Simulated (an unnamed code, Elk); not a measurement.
## Do two all-electron codes agree on Ga2Au?

```yaml
crystal:
  lattice:
    - [0.00000, 3.03150, 3.03150]
    - [3.03150, 0.00000, 3.03150]
    - [3.03150, 3.03150, 0.00000]
  atoms:
    - { symbol: Ga, position: [0.25000, 0.25000, 0.25000] }
    - { symbol: Ga, position: [0.75000, 0.75000, 0.75000] }
    - { symbol: Au, position: [0.00000, 0.00000, 0.00000] }
```

Atom numbers follow the list: Ga1, Ga2, Au3.

The cell comes from COD entry 9009000, which wasn't checked; take it as a given geometry.

Spin–orbit coupling is left out, though it moves levels of the heavy atoms by tenths of an eV or more.

Methods: DFT, PBE, all-electron LAPW, scalar-relativistic (unnamed code); DFT, PBE, all-electron APW+lo, Dirac cores, scalar-relativistic bands (Elk 11.2.3 with local patches).

For LAPW: a Γ-centred 10×10×10 k mesh, Fermi–Dirac smearing of 0.05 eV, basis error target 1 meV/atom, no spin polarisation. Elk uses a Γ-centred 8×8×8 k mesh, Fermi–Dirac smearing of 0.0272 eV, R·Kmax = 8 on the mean sphere radius, lmax = 10.

Levels are in eV from the Fermi level of each run, named by the unnamed code's filling and matched by band index.

```json
{"quantity": "third level below zero at U (0.625, 0.250, 0.625)", "unnamed code": "-4.581", "Elk": "-4.555", "difference": "+0.026"}
{"quantity": "highest filled level at U (0.625, 0.250, 0.625)", "unnamed code": "-1.253", "Elk": "-1.242", "difference": "+0.011"}
{"quantity": "lowest empty level at U (0.625, 0.250, 0.625)", "unnamed code": "1.286", "Elk": "1.303", "difference": "+0.017"}
{"quantity": "third empty level at U (0.625, 0.250, 0.625)", "unnamed code": "6.812", "Elk": "6.823", "difference": "+0.011"}
{"quantity": "third level below zero at X (0.500, 0.000, 0.500)", "unnamed code": "-2.084", "Elk": "-2.075", "difference": "+0.009"}
{"quantity": "highest filled level at X (0.500, 0.000, 0.500)", "unnamed code": "-0.066", "Elk": "-0.049", "difference": "+0.017"}
{"quantity": "lowest empty level at X (0.500, 0.000, 0.500)", "unnamed code": "3.058", "Elk": "3.082", "difference": "+0.024"}
{"quantity": "third level below zero at K (0.375, 0.375, 0.750)", "unnamed code": "-4.581", "Elk": "-4.555", "difference": "+0.026"}
{"quantity": "highest filled level at K (0.375, 0.375, 0.750)", "unnamed code": "-1.253", "Elk": "-1.242", "difference": "+0.011"}
{"quantity": "lowest empty level at K (0.375, 0.375, 0.750)", "unnamed code": "1.286", "Elk": "1.303", "difference": "+0.017"}
{"quantity": "third empty level at K (0.375, 0.375, 0.750)", "unnamed code": "6.812", "Elk": "6.823", "difference": "+0.011"}
```

(1) How closely do the listed levels (all under 8 eV) agree, and where least?

## Answers

(1) On average within 16 meV; the largest difference is 26 meV, for the third level below zero at U (0.625, 0.250, 0.625). Mesh, smearing or basis can differ between the runs, so the differences give a measure of numerical error and don't rank the programs.

Wall-clock times with 3 atoms in the input: unnamed code, 60 s on one thread (processor not recorded). Some hosts were shared, so the times are rough. The unnamed code was a development build.
